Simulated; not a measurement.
CsH:

```
CELL_PARAMETERS angstrom
0.00000 3.18800 3.18800
3.18800 0.00000 3.18800
3.18800 3.18800 0.00000
ATOMIC_POSITIONS crystal
Cs 0.00000 0.00000 0.00000
H 0.50000 0.50000 0.50000
```

Base run:

```yaml
Program: an electronic-structure code
Functional: PBEsol
Potentials_or_basis: all-electron LAPW, scalar-relativistic
Cutoff: 99 eV
Density_cutoff: 396 eV
Basis_error_allowed: 0.001 eV/atom
k_mesh: 7 × 7 × 7
Occupations: fermi-dirac, width 0.05 eV
Spin: no spin polarisation
```

Its results: band gap on the k mesh 2.41 eV, direct; pressure -0.5 GPa.

Problem. The run is repeated on the same cell with these changes: potentials or basis from all-electron LAPW, scalar-relativistic to all-electron PAW datasets made for the crystal; k mesh from 7 × 7 × 7 to 6 × 6 × 6. What comes out?

Solution. Band gap on the k mesh 2.15 eV, direct; pressure -0.5 GPa.

Caveats: spin-orbit coupling is left out, which moves the levels of the heavy elements; an odd mesh through Γ misses points on the zone boundary, where band edges often lie (some runs).

Not every run made on this cell is shown here.

Time and hardware: of two timed runs behind this (PBEsol single point; inputs of 2 atoms), the shorter took 1.9 s of wall time and the longer 2.9 s, on 1 to 2 threads of Arm Neoverse V1. The hosts were shared with other jobs. The program was a development build.
